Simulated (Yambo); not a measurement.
# CdS (Hawleyite) (F-43m) in Yambo: further runs

The runs below take CdS (Hawleyite) through optical spectrum, with PBEsol.

Program: Yambo 5.3.0. These are calculated values, not measurements. Logs are shortened: lines on timing, memory, paths and dates and some standing lists are left out, and cuts for length are marked.

## 1. The crystal as given

The structure is cubic, space group F-43m (No. 216). Conventional cell: a = 5.833 Å, b = 5.833 Å, c = 5.833 Å, α = 90.00°, β = 90.00°, γ = 90.00°. Cd (site symmetry -43m) is surrounded by 4 S at 2.53 Å. S (site symmetry -43m) has 4 Cd at 2.53 Å as nearest neighbours.

## 2. Optical spectrum, PBEsol

Contents of optics1.in:

```
optics
chi
Chimod= "HARTREE"
% BndsRnXd
 1 | 38 |
%
NGsBlkXd= 3 Ry
% LongDrXd
 1 | 0 | 0 |
%
% QpntsRXd
 1 | 1 |
%
% EnRngeXd
 0 | 20 | eV
%
% DmRngeXd
 0.1 | 0.1 | eV
%
ETStpsXd= 200
```

Contents of scf.in:

```
&CONTROL
  calculation = 'scf'
  prefix = 'pwscf'
  outdir = './tmp'
  pseudo_dir = './pseudo'
/
&SYSTEM
  ibrav = 0
  nat = 2
  ntyp = 2
  ecutwfc = 102
  nbnd = 20
  occupations = 'smearing'
  smearing = 'fd'
  degauss = 0.00367493
  force_symmorphic = .true.
/
&ELECTRONS
  conv_thr = 4d-10
  electron_maxstep = 120
  mixing_beta = 0.5
/
ATOMIC_SPECIES
Cd   112.4140 Cd.upf
S     32.0600 S.upf
CELL_PARAMETERS angstrom
   0.0000000000    2.9165000000    2.9165000000
   2.9165000000    0.0000000000    2.9165000000
   2.9165000000    2.9165000000    0.0000000000
ATOMIC_POSITIONS crystal
Cd     0.0000000000    0.0000000000    0.0000000000
S      0.7500000000    0.7500000000    0.7500000000
K_POINTS automatic
10 10 10 0 0 0
```

Contents of nscf.in:

```
&CONTROL
  calculation = 'nscf'
  prefix = 'pwscf'
  outdir = './tmp'
  pseudo_dir = './pseudo'
/
&SYSTEM
  ibrav = 0
  nat = 2
  ntyp = 2
  ecutwfc = 102
  nbnd = 43
  occupations = 'fixed'
  force_symmorphic = .true.
/
&ELECTRONS
  conv_thr = 1d-08
  diago_full_acc = .true.
  diago_thr_init = 1d-06
/
ATOMIC_SPECIES
Cd   112.4140 Cd.upf
S     32.0600 S.upf
CELL_PARAMETERS angstrom
   0.0000000000    2.9165000000    2.9165000000
   2.9165000000    0.0000000000    2.9165000000
   2.9165000000    2.9165000000    0.0000000000
ATOMIC_POSITIONS crystal
Cd     0.0000000000    0.0000000000    0.0000000000
S      0.7500000000    0.7500000000    0.7500000000
K_POINTS automatic
10 10 10 0 0 0
```

Potentials or basis: PseudoDojo 0.4.1 SR PBEsol standard.

Started as:

```
> OMP_NUM_THREADS=1 pw.x -in scf.in > scf.out
> OMP_NUM_THREADS=1 pw.x -in nscf.in > nscf.out
> cd tmp/pwscf.save; p2y; mv SAVE ../..; cd ../..
> OMP_NUM_THREADS=1 yambo
> OMP_NUM_THREADS=1 yambo -F optics1.in -J optics1 -C optics1_out
```

Yambo's report:

```text
[... sections 02.01 to 02.04 as in the set-up run ...]

  [02.05] Energies & Occupations
  ==============================

  [X] === General ===
  [X] Electronic Temperature                        :  0.000000  0.000000 [eV K]
  [X] Bosonic    Temperature                        :  0.000000  0.000000 [eV K]
  [X] Finite Temperature mode                       : no
  [X] El. density                                   :  0.52403E+24 [cm-3]
  [X] Fermi Level                                   :  6.873920 [eV]

  [X] === Gaps and Widths ===
  [X] Conduction Band Min                           :  1.004087 [eV]
  [X] Valence Band Max                              :  0.000000 [eV]
  [X] Filled Bands                                  :  13
  [X] Empty Bands                                   :   14   43
  [X] Direct Gap                                    :  1.004087 [eV]
  [X] Direct Gap localized at k                     :  1
  [X] Indirect Gap                                  :  1.004087 [eV]
  [X] Indirect Gap between kpts                     :  1  1
  [X] Last valence band width                       :  2.195372 [eV]
  [X] 1st conduction band width                     :  4.127924 [eV]

 [03] Transferred momenta grid and indexing
 ==========================================

 IBZ Q-points                                      :   47
 BZ  Q-points                                      :  1000

 K/Q-points units:
 rlu = crystal or reduced units; cc = cartesian coordinates; iku = interal k-units

 Q [ 1]         [rlu]:  0.000000  0.000000  0.000000
 Q [ 2]         [rlu]: -0.70319E-17 -0.93025E-19  0.10000
 Q [ 3]         [rlu]: -0.33056E-16 -0.53001E-17  0.20000
 Q [ 4]         [rlu]: -0.62455E-17 -0.62455E-17  0.30000
 Q [ 5]         [rlu]: -0.24718E-16  0.30373E-17  0.40000
 Q [ 6]         [rlu]:  0.81362E-17  0.81362E-17 -0.50000
 Q [ 7]         [rlu]: -0.85721E-17  0.10000      0.10000
 Q [ 8]         [rlu]: -0.23467E-16  0.10000      0.20000
 Q [ 9]         [rlu]: -0.46933E-16  0.10000      0.30000
 Q [10]         [rlu]: -0.62455E-17  0.10000      0.40000
 Q [11]         [rlu]:  0.35179E-17  0.10000      0.50000
 Q [12]         [rlu]:  0.81362E-17  0.10000     -0.40000
 Q [13]         [rlu]: -0.30373E-17  0.10000     -0.30000
 Q [14]         [rlu]:  0.30592E-16  0.10000     -0.20000
 Q [15]         [rlu]: -0.19046E-16  0.10000     -0.10000
[... 30 lines left out ...]
 Q [46]         [rlu]:  0.200000  0.400000 -0.300000
 Q [47]         [rlu]:  0.200000 -0.500000 -0.300000

 [WARNING] [Xd] User bands 1-38 break level degeneracy

 [04] Dipoles
 ============

  [04.01] Setup: observables and procedures
  =========================================

  [WF-Oscillators/G space/Transverse up loader] Normalization (few states)  min/max  :  0.25019E-16   1.0000

  [WR./optics1//ndb.dipoles]------------------------------------------------------
   Brillouin Zone Q/K grids (IBZ/BZ)                :    47  1000    47  1000
   RL vectors                                       :   7239 [WF]
   Fragmentation                                    : yes
   Electronic Temperature                           :  0.000000 [K]
   Bosonic    Temperature                           :  0.000000 [K]
   DIP band range                                   :    1   38
   DIP band range limits                            :  13  14
   DIP e/h energy range                             : -1.000000 -1.000000 [eV]
   RL vectors in the sum                            :   7239
   [r,Vnl] included                                 : yes
   Bands ordered                                    : yes
   Direct v evaluation                              : no
   Approach used                                    : G-space v
   Dipoles computed                                 : R V P [G-space]
   Wavefunctions                                    : Perdew, Burke & Ernzerhof SOL(X)+Perdew, Burke & Ernzerhof SOL(C)

  [WARNING] [r,Vnl^pseudo] included in position and velocity dipoles.

  [WARNING] In case H contains other non local terms, these are neglected

 [05] Optics
 ===========

 [X-CG] R(p) Tot o/o(of R):    11617   325000      100
```

o-optics1.eps_q1_inv_rpa_dyson:

```text
# Absorption @ Q(1):   1.00000000      0.00000000      0.00000000    [q->0 direction]
#
# [ X ] Hartree size                              :   51
# [GEN] GF Energies                               : Perdew, Burke & Ernzerhof SOL(X)+Perdew, Burke & Ernzerhof SOL(C)
# [GEN] Green`s Function                          : T-ordered
#
# [GEN] Gauge                                     : Length
# [GEN] [r,Vnl] included                          : yes
#
#    E[1] [eV]          Im(eps)            Re(eps)            Im(eps_o)          Re(eps_o)
#
        0.000000           0.150346           6.317705           0.163187           6.936555
        0.100503           0.152000           6.325206           0.164833           6.944178
        0.201005           0.157232           6.348239           0.170041           6.967572
        0.301508           0.166972           6.388529           0.179727           7.008439
        0.402010           0.183244           6.449456           0.195891           7.070123
        0.502513           0.210321           6.537092           0.222753           7.158622
[... 192 lines left out ...]
        19.89950           0.629545           0.587065           0.640748           0.394565
        20.00000           0.634804           0.557229           0.578986           0.349666
#
```

Wall time 5.4 min (1 thread of Arm Neoverse V1, shared host); peak memory 0.82 GiB.

Results:

* Band gap on the k mesh, mean-field level: 1.00 eV, direct
* Absorption peak: 5.93 eV
* Electronic dielectric constant along the field: 6.32
* Electronic dielectric constant along the field, independent particles: 6.94

Dielectric function (along the field direction of the input):
```csv
energy (eV),real part,imaginary part
0.30,6.39,0.17
1.31,6.27,0.52
2.31,6.69,1.76
3.32,5.78,3.43
4.42,4.38,4.94
5.43,5.02,5.32
6.43,0.93,4.96
7.54,0.99,6.21
8.54,-1.72,4.10
9.55,-0.94,2.00
10.65,-0.14,1.38
11.66,-0.21,1.60
12.66,0.00,1.18
13.77,0.32,0.97
14.77,0.01,0.78
15.78,0.23,0.62
16.88,0.44,0.54
17.89,0.51,0.50
18.89,0.61,0.53
20.00,0.56,0.63
```

Caveat: these spectra lack excitons. A k mesh can miss the band edges.

## 3. Optical spectrum, PBEsol

Contents of optics2.in:

```
optics
chi
tddft
Chimod= "ALDA"
% BndsRnXd
 1 | 38 |
%
NGsBlkXd= 3 Ry
% LongDrXd
 1 | 0 | 0 |
%
% QpntsRXd
 1 | 1 |
%
% EnRngeXd
 0 | 20 | eV
%
% DmRngeXd
 0.1 | 0.1 | eV
%
ETStpsXd= 200
FxcGRLc= 3 Ry
VXCRLvcs= 3 Ry
```

scf.in is that of step 2.

nscf.in is that of step 2.

Potentials or basis: PseudoDojo 0.4.1 SR PBEsol standard.

Started as:

```
> OMP_NUM_THREADS=1 pw.x -in scf.in > scf.out
> OMP_NUM_THREADS=1 pw.x -in nscf.in > nscf.out
> cd tmp/pwscf.save; p2y; mv SAVE ../..; cd ../..
> OMP_NUM_THREADS=1 yambo
> OMP_NUM_THREADS=1 yambo -F optics2.in -J optics2 -C optics2_out
```

Yambo's report:

```text
[... sections 02.01 to 02.04 as in the set-up run ...]

  [02.05] Energies & Occupations
  ==============================

  [X] === General ===
  [X] Electronic Temperature                        :  0.000000  0.000000 [eV K]
  [X] Bosonic    Temperature                        :  0.000000  0.000000 [eV K]
  [X] Finite Temperature mode                       : no
  [X] El. density                                   :  0.52403E+24 [cm-3]
  [X] Fermi Level                                   :  6.873920 [eV]

  [X] === Gaps and Widths ===
  [X] Conduction Band Min                           :  1.004087 [eV]
  [X] Valence Band Max                              :  0.000000 [eV]
  [X] Filled Bands                                  :  13
  [X] Empty Bands                                   :   14   43
  [X] Direct Gap                                    :  1.004087 [eV]
  [X] Direct Gap localized at k                     :  1
  [X] Indirect Gap                                  :  1.004087 [eV]
  [X] Indirect Gap between kpts                     :  1  1
  [X] Last valence band width                       :  2.195372 [eV]
  [X] 1st conduction band width                     :  4.127924 [eV]

 [03] Transferred momenta grid and indexing
 ==========================================

 IBZ Q-points                                      :   47
 BZ  Q-points                                      :  1000

 K/Q-points units:
 rlu = crystal or reduced units; cc = cartesian coordinates; iku = interal k-units

 Q [ 1]         [rlu]:  0.000000  0.000000  0.000000
 Q [ 2]         [rlu]: -0.70319E-17 -0.93025E-19  0.10000
 Q [ 3]         [rlu]: -0.33056E-16 -0.53001E-17  0.20000
 Q [ 4]         [rlu]: -0.62455E-17 -0.62455E-17  0.30000
 Q [ 5]         [rlu]: -0.24718E-16  0.30373E-17  0.40000
 Q [ 6]         [rlu]:  0.81362E-17  0.81362E-17 -0.50000
 Q [ 7]         [rlu]: -0.85721E-17  0.10000      0.10000
 Q [ 8]         [rlu]: -0.23467E-16  0.10000      0.20000
 Q [ 9]         [rlu]: -0.46933E-16  0.10000      0.30000
 Q [10]         [rlu]: -0.62455E-17  0.10000      0.40000
 Q [11]         [rlu]:  0.35179E-17  0.10000      0.50000
 Q [12]         [rlu]:  0.81362E-17  0.10000     -0.40000
 Q [13]         [rlu]: -0.30373E-17  0.10000     -0.30000
 Q [14]         [rlu]:  0.30592E-16  0.10000     -0.20000
 Q [15]         [rlu]: -0.19046E-16  0.10000     -0.10000
[... 30 lines left out ...]
 Q [46]         [rlu]:  0.200000  0.400000 -0.300000
 Q [47]         [rlu]:  0.200000 -0.500000 -0.300000

 [WARNING] [Xd] User bands 1-38 break level degeneracy

 [04] Dipoles
 ============

  [04.01] Setup: observables and procedures
  =========================================

  [WF-Oscillators/G space/Transverse up loader] Normalization (few states)  min/max  :  0.25019E-16   1.0000

  [WR./optics2//ndb.dipoles]------------------------------------------------------
   Brillouin Zone Q/K grids (IBZ/BZ)                :    47  1000    47  1000
   RL vectors                                       :   7239 [WF]
   Fragmentation                                    : yes
   Electronic Temperature                           :  0.000000 [K]
   Bosonic    Temperature                           :  0.000000 [K]
   DIP band range                                   :    1   38
   DIP band range limits                            :  13  14
   DIP e/h energy range                             : -1.000000 -1.000000 [eV]
   RL vectors in the sum                            :   7239
   [r,Vnl] included                                 : yes
   Bands ordered                                    : yes
   Direct v evaluation                              : no
   Approach used                                    : G-space v
   Dipoles computed                                 : R V P [G-space]
   Wavefunctions                                    : Perdew, Burke & Ernzerhof SOL(X)+Perdew, Burke & Ernzerhof SOL(C)

  [WARNING] [r,Vnl^pseudo] included in position and velocity dipoles.

  [WARNING] In case H contains other non local terms, these are neglected

 [05] Optics
 ===========

 [xc] Functional : Perdew, Burke & Ernzerhof SOL(X)+Perdew, Burke & Ernzerhof SOL(C)
 [xc] LIBXC used to calculate xc functional
  PP Number of Atomic Species                      :  2
  NLCC RL compoments                               :   46367
 [X-CG] R(p) Tot o/o(of R):    11617   325000      100
```

Run time: 5.4 min. Hardware: 1 thread of Arm Neoverse V1, shared host; peak memory 0.83 GiB.

What came out:

| Quantity | Value |
| --- | --- |
| Band gap on the k mesh, mean-field level | 1.00 eV, direct |
| Absorption peak | 5.93 eV |
| Electronic dielectric constant along the field | 6.60 |
| Electronic dielectric constant along the field, independent particles | 6.94 |

Dielectric function (along the field direction of the input):
```tsv
energy (eV)	real part	imaginary part
0.30	6.67	0.18
0.90	7.72	1.27
1.61	8.14	1.53
2.31	7.07	1.90
3.02	6.59	3.53
3.62	8.11	4.76
4.32	4.18	4.61
5.03	5.33	5.76
5.73	3.14	6.63
6.33	0.83	5.23
7.04	1.41	4.99
7.74	-0.48	5.29
8.44	-1.67	4.31
9.05	-1.03	2.56
9.75	-0.76	1.69
10.45	-0.28	1.71
11.16	-0.06	1.38
11.76	-0.36	1.44
12.46	-0.15	1.30
13.17	0.01	0.83
13.87	0.30	0.94
14.47	0.01	1.02
15.18	0.05	0.69
15.88	0.25	0.58
16.58	0.49	0.59
17.19	0.47	0.66
17.89	0.49	0.50
18.59	0.52	0.47
19.30	0.59	0.54
20.00	0.52	0.66
```

Caveat: the LDA kernel is used on GGA states, which is inconsistent by a few percent; these spectra lack excitons. A k mesh can miss the band edges.
